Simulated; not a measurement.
# BeAl3 (P1): convergence with k mesh

Aim: find how far k mesh must go before the results for BeAl3 settle, at PBE. This setting moves, with any that are tied to it; all else stays.

Everything below comes from runs of the program. Logs are shortened: lines on timing, memory, paths and dates and some standing lists are left out, and cuts for length are marked.

### Step 1. The cell of the first run

The typed cell holds 4 atoms: a = 4.731 Å, b = 4.731 Å, c = 4.731 Å, α = 131.52°, β = 131.52°, γ = 70.98°.

The cell comes from a database or a generator and needn't be the stable form of this composition.

The cell isn't the ideal one: atoms moved at random, drawn with an rms of 0.05 Å.

### Step 2. With k mesh 3 × 3 × 3

input.yaml reads:

```yaml
crystal:
  lattice:
    - [-1.942191, 1.942191, 3.851893]
    - [1.942191, -1.942191, 3.851893]
    - [1.942191, 1.942191, -3.851893]
  atoms:
    - { symbol: Al, position: [0.490198, 0.497122, -0.016062] }
    - { symbol: Al, position: [0.247823, 0.75211, 0.489704] }
    - { symbol: Al, position: [0.750681, 0.263319, 0.500271] }
    - { symbol: Be, position: [0.005046, 0.000926, -0.002485] }
hamiltonian:
  xc: pbe
  pseudopotentials: { kind: paw }
kpoints:
  mp_grid: { grid: [3, 3, 3] }
scf:
  occupations: { method: cold, width: 0.1 }
output:
  forces: true
  stress: true
  eigenvalues: true
```

Potentials or basis: built-in PAW.

Launch:

```
$ dft run input.yaml --threads 2 --pin off --max-ram 5632MiB --backend cpu --events-out ev --progress --plain --runs-dir out
```

Output:

```text
Warning: RAYON_NUM_THREADS=2 ignored (pool sized by the plan → 2); use --threads N
Engine: dft, aarch64-unknown-linux-gnu
Pseudopotentials: kind: paw
Pseudopotential: Al, paw, valence charge 3, recommended cutoff 420 eV (normal), Al.paw
Pseudopotential: Be, paw, valence charge 2, recommended cutoff 420 eV (normal), Be.paw
Functional definition: PBE
  parameter kappa = 0.804
  parameter beta = 0.06672455060314922
  exchange = pbe_x(kappa = kappa, mu = beta*pi^2/3)
  correlation = pbe_c(beta = beta)
Crystal: 4 atoms, lattice volume = 58.119 Å³
Basis set: ecut = 420 eV, 1129 PW (Γ), exchange–correlation on 64×64×64 points (8 copies of the dense FFT grid, shifted against one another)
Bands: 10, of which v1, the nominal top of the filled ones, is band 6 counted from 1 (5 counted from 0)
Symmetry: 1 space group operations
Space group: P1 (ITA 1), of the structure as read, at distance tolerance 3.9e-5 Å
k-points: 14 of 27 (time reversal used)
Non-local potential: Al, projectors of the file, l = 0: 2, l = 1: 2, l = 2: 1
Non-local potential: Be, projectors of the file, l = 0: 2, l = 1: 2, l = 2: 1
PAW form: soft (Blöchl's): semilocal exchange-correlation on the pseudo side does not see the compensation charge
PAW one-centre angular grid: Al, 110 points (default); XC on 64 Gauss nodes
PAW one-centre angular grid: Be, 110 points (default); XC on 64 Gauss nodes
Initial density: superposition of atomic densities (neutral atoms: chi_scale 0, normalization atom), corrected by the library's trained network
Initial wavefunctions: pseudopotential atomic-orbital guess
Functional: x = pbe(κ = 0.804, μ = 0.2195149727645171), c = pbe(β = 0.06672455060314922)
SCF iter   1: F=—  HF=-1704.339957 eV  |F-HF|=—  |Δ(HF+E_count)|=         —  Δρ=2.89e-3  dr2=6.70e-3  ethr=1.77e-3  ⟨swp⟩=5.4  Hψ=1081  notcnv=0
preconditioner: auto → none  [insulator: Δε(μ)=0.152 eV  Ē_g=7.475 eV  σ=0.100 eV  W_gap=0.88  n_scr=10 (ndim 8)  ℏωp=16.2 eV  f_vac=0.000  D(μ)=1.49/eV (n_scr^D=10)  ε∞_Penn≈5.7]
SCF iter   2: F=—  HF=-1704.338664 eV  |F-HF|=—  |Δ(HF+E_count)|=   1.29e-3  S|Δr|=    0.00e0  Δρ=1.24e-3  dr2=9.96e-4  ethr=6.09e-5  ⟨swp⟩=1.0  Hψ=252  notcnv=0
SCF iter   3: F=—  HF=-1704.338574 eV  |F-HF|=—  |Δ(HF+E_count)|=   9.03e-5  S|Δr|=    0.00e0  Δρ=4.65e-4  dr2=2.29e-4  ethr=9.06e-6  ⟨swp⟩=2.9  Hψ=221  notcnv=0
SCF iter   4: F=—  HF=-1704.338526 eV  |F-HF|=—  |Δ(HF+E_count)|=   4.80e-5  S|Δr|=    0.00e0  Δρ=1.06e-4  dr2=5.38e-6  ethr=2.08e-6  ⟨swp⟩=2.1  Hψ=199  notcnv=0
SCF iter   5: F=—  HF=-1704.338515 eV  |F-HF|=—  |Δ(HF+E_count)|=   1.07e-5  S|Δr|=    0.00e0  Δρ=1.55e-5  dr2=1.83e-7  ethr=4.89e-8  ⟨swp⟩=1.5  Hψ=172  notcnv=0
SCF iter   6: F=-1704.338515 eV  HF=-1704.338515 eV  |F-HF|=1.52e-8  |Δ(HF+E_count)|=   8.40e-9  S|Δr|=    0.00e0  Δρ=3.88e-6  dr2=2.17e-8  ethr=9.09e-10  ⟨swp⟩=5.6  Hψ=719  notcnv=0
SCF 1 converged in 6 iterations: F = -1704.338515 eV  dr2 = 2.17e-8
SCF converged after 6 iterations
Stability not checked: this state was not tested for a lower state beside it, because cold or Methfessel-Paxton smearing, or corrected tetrahedra, fill the levels in a way that the test cannot read (fill_not_monotonic; see scf.lower_state_search)
Free energy (F): -1704.338515 eV
Harris-Foulkes:  -1704.338515 eV  (|F-HF|=1.52e-8)
Internal energy: -1704.334005 eV  (E = F + TS)
E sigma→0 (E₀):  -1704.337012 eV
Entropy (-TS):   -0.004510 eV (-1.128 meV/atom)
Fermi energy:    8.184108 eV
--- Per-component energies (eV) ---
  E_band       = 37.706894
  E_kinetic    = 88.208610
  E_local      = 32.850759  (includes V_loc(G=0)·N_el)
  E_nonlocal   = 35.173910
  E_hartree    = 0.496692
  E_xc         = -138.449928
  E_vxc        = -107.032088  (∫ρ·V_xc dr)
  E_paw        = -1461.680478  (= ΣΔE_a)
  E_vpaw       = -12.487653  (= ΣTr[D̂ρ^β])
  E_aug_tail   = -0.000006  (compensation charges beyond the density's cutoff)
  E_ewald      = -260.933564
  E_smearing   = -0.004510  (= −TS)
  E_closure    = -0.000000  (closes the sum)
  Σ components = -1704.338515   (vs F -1704.338515, Δ=0.00e0)
--- Forces (eV/Å), atoms counted from 1 ---
  atom   1  Al     0.08302300     0.12648868     0.23455749
  atom   2  Al     0.13507606    -0.00521819    -0.08699654
  atom   3  Al    -0.21864668    -0.05975964    -0.13981066
  atom   4  Be     0.00054640    -0.06151061    -0.00775100
  max |Σ_I F_I| component: 1.22e-6 eV/Å
--- Stress (GPa, compression-positive) ---
        6.020009      -0.043875      -0.232327
       -0.043875       6.282319       0.064234
       -0.232327       0.064234     -12.148441
  P = ⅓ Tr σ = 0.0513 GPa (0.513 kbar)
--- Band table (eV; the first three rows and the last of 14) ---
  k-point 0: bands = ["-3.2893", "5.2377", "7.2199", "7.3211", "7.3482", "7.5046", "7.5100", "8.1205", "8.9407", "10.1172"]
  k-point 1: bands = ["-1.2064", "3.7147", "3.9802", "4.4039", "4.6751", "5.2455", "7.2475", "9.4009", "13.2059", "14.7433"]
  k-point 2: bands = ["-1.9894", "1.9311", "4.2587", "4.9927", "7.1313", "9.1566", "9.4055", "10.1402", "10.3727", "11.6787"]
  k-point 13: bands = ["-0.1693", "0.2637", "1.1256", "6.1229", "7.9042", "9.2301", "11.2932", "11.4281", "11.4922", "12.9734"]
```

Wall time 0.82 s (2 threads of Arm Neoverse V1, shared host); peak memory 0.28 GiB.

What came out:

* Free energy: -1704.3385 eV
* Pressure: 0.1 GPa
* Largest force: 0.279 eV/Å
* Band gap on the k mesh: none (metal or under the smearing width)

### Step 3. With k mesh 3 × 3 × 4

Edit input.yaml of step 2 so:

```diff
@@ -14,3 +14,3 @@
 kpoints:
-  mp_grid: { grid: [3, 3, 3] }
+  mp_grid: { grid: [3, 3, 4] }
 scf:
```

Potentials or basis: built-in PAW.

Launch:

```
$ dft run input.yaml --threads 2 --pin off --max-ram 5632MiB --backend cpu --events-out ev --progress --plain --runs-dir out
```

It took 1 s on 2 threads of Arm Neoverse V1, shared host; peak memory 0.28 GiB.

Results:

* Free energy: -1704.7612 eV
* Pressure: 0.1 GPa
* Largest force: 0.340 eV/Å
* Band gap on the k mesh: none (metal or under the smearing width)

### Step 4. With k mesh 4 × 4 × 5

Edit input.yaml of step 3 so:

```diff
@@ -14,3 +14,3 @@
 kpoints:
-  mp_grid: { grid: [3, 3, 4] }
+  mp_grid: { grid: [4, 4, 5] }
 scf:
```

Launch:

```
$ dft run input.yaml --threads 2 --pin off --max-ram 5632MiB --backend cpu --events-out ev --progress --plain --runs-dir out
```

Run time: 1.7 s. Hardware: 2 threads of Arm Neoverse V1, shared host; peak memory 0.32 GiB.

Results:

```yaml
Free_energy: -1704.5058 eV
Pressure: 0.6 GPa
Largest_force: 0.312 eV/Å
Band_gap_on_the_k_mesh: none (metal or under the smearing width)
```

### Step 5. With k mesh 5 × 5 × 6

Edit input.yaml of step 4 so:

```diff
@@ -14,3 +14,3 @@
 kpoints:
-  mp_grid: { grid: [4, 4, 5] }
+  mp_grid: { grid: [5, 5, 6] }
 scf:
```

Launch:

```
$ dft run input.yaml --threads 2 --pin off --max-ram 5632MiB --backend cpu --events-out ev --progress --plain --runs-dir out
```

Wall time 3 s (2 threads of Arm Neoverse V1, shared host); peak memory 0.34 GiB.

Results:

```
Free energy            : -1704.6306 eV
Pressure               : 0.7 GPa
Largest force          : 0.336 eV/Å
Band gap on the k mesh : none (metal or under the smearing width)
```

### Step 6. With k mesh 6 × 6 × 7

Edit input.yaml of step 5 so:

```diff
@@ -14,3 +14,3 @@
 kpoints:
-  mp_grid: { grid: [5, 5, 6] }
+  mp_grid: { grid: [6, 6, 7] }
 scf:
```

Potentials or basis: built-in PAW.

Launch:

```
$ dft run input.yaml --threads 2 --pin off --max-ram 5632MiB --backend cpu --events-out ev --progress --plain --runs-dir out
```

Wall time 4.8 s (2 threads of Arm Neoverse V1, shared host); peak memory 0.38 GiB.

The run converged. Its results:

| Item | Value |
| --- | --- |
| Free energy | -1704.5836 eV |
| Pressure | 0.8 GPa |
| Largest force | 0.323 eV/Å |
| Band gap on the k mesh | none (metal or under the smearing width) |

### Step 7. With k mesh 7 × 7 × 9

Edit input.yaml of step 6 so:

```diff
@@ -14,3 +14,3 @@
 kpoints:
-  mp_grid: { grid: [6, 6, 7] }
+  mp_grid: { grid: [7, 7, 9] }
 scf:
```

Launch:

```
$ dft run input.yaml --threads 2 --pin off --max-ram 5632MiB --backend cpu --events-out ev --progress --plain --runs-dir out
```

Run time: 8.3 s. Hardware: 2 threads of Arm Neoverse V1, shared host; peak memory 0.44 GiB.

The run converged. Its results:

| Quantity | Value |
| --- | --- |
| Free energy | -1704.6223 eV |
| Pressure | 0.8 GPa |
| Largest force | 0.276 eV/Å |
| Band gap on the k mesh | none (metal or under the smearing width) |

### Step 8. With k mesh 9 × 9 × 11

Edit input.yaml of step 7 so:

```diff
@@ -14,3 +14,3 @@
 kpoints:
-  mp_grid: { grid: [7, 7, 9] }
+  mp_grid: { grid: [9, 9, 11] }
 scf:
```

Launch:

```
$ dft run input.yaml --threads 2 --pin off --max-ram 5632MiB --backend cpu --events-out ev --progress --plain --runs-dir out
```

Run time: 16 s. Hardware: 2 threads of Arm Neoverse V1, shared host; peak memory 0.6 GiB.

Results (log left out):

| Quantity | Value |
| --- | --- |
| Free energy | -1704.6069 eV |
| Pressure | 0.8 GPa |
| Largest force | 0.294 eV/Å |
| Band gap on the k mesh | none (metal or under the smearing width) |

### Step 9. With k mesh 11 × 11 × 13

Edit input.yaml of step 8 so:

```diff
@@ -14,3 +14,3 @@
 kpoints:
-  mp_grid: { grid: [9, 9, 11] }
+  mp_grid: { grid: [11, 11, 13] }
 scf:
```

Potentials or basis: built-in PAW.

Launch:

```
$ dft run input.yaml --threads 2 --pin off --max-ram 5632MiB --backend cpu --events-out ev --progress --plain --runs-dir out
```

Wall time 27 s (2 threads of Arm Neoverse V1, shared host); peak memory 0.83 GiB.

The run converged. Its results:

| Item | Value |
| --- | --- |
| Free energy | -1704.6141 eV |
| Pressure | 0.8 GPa |
| Largest force | 0.295 eV/Å |
| Band gap on the k mesh | none (metal or under the smearing width) |

### Step 10. With k mesh 13 × 13 × 16

Edit input.yaml of step 9 so:

```diff
@@ -14,3 +14,3 @@
 kpoints:
-  mp_grid: { grid: [11, 11, 13] }
+  mp_grid: { grid: [13, 13, 16] }
 scf:
```

Launch:

```
$ dft run input.yaml --threads 2 --pin off --max-ram 5632MiB --backend cpu --events-out ev --progress --plain --runs-dir out
```

It took 48 s on 2 threads of Arm Neoverse V1, shared host; peak memory 1.2 GiB.

It converged, with:

- Free energy: -1704.6141 eV
- Pressure: 0.8 GPa
- Largest force: 0.303 eV/Å
- Band gap on the k mesh: none (metal or under the smearing width)

### Step 11. Summary

```
      k mesh  energy less the tightest run, at zero smearing (meV/atom)  pressure (GPa)  largest force (eV/Å)  SCF cycles  CPU time (s)  peak memory (GiB)
   3 × 3 × 3                                                      69.26            0.05                 0.279           6           1.5               0.28
   3 × 3 × 4                                                     -36.75            0.12                 0.340           6           1.9               0.28
   4 × 4 × 5                                                      27.11            0.61                 0.312           5           3.2               0.32
   5 × 5 × 6                                                      -4.21            0.69                 0.336           6           5.8               0.34
   6 × 6 × 7                                                       7.69            0.78                 0.323           6           9.4               0.38
   7 × 7 × 9                                                      -2.04            0.82                 0.276           6            16               0.44
  9 × 9 × 11                                                       1.83            0.76                 0.294           5            31                0.6
11 × 11 × 13                                                       0.00            0.79                 0.295           5            54               0.83
13 × 13 × 16                                                       0.00            0.79                 0.303           6            95                1.2
```

Against the tightest run, the energy stays within 1 meV/atom from 11 × 11 × 13 on; the pressure stays within 0.1 GPa from 5 × 5 × 6 on. Not settled before the last step: the largest force (to 0.005 eV/Å). Meshes of other sizes hit other points, so gaps and Fermi surfaces needn't settle smoothly. The tightest run that finished is the yardstick and may itself not be fully converged.
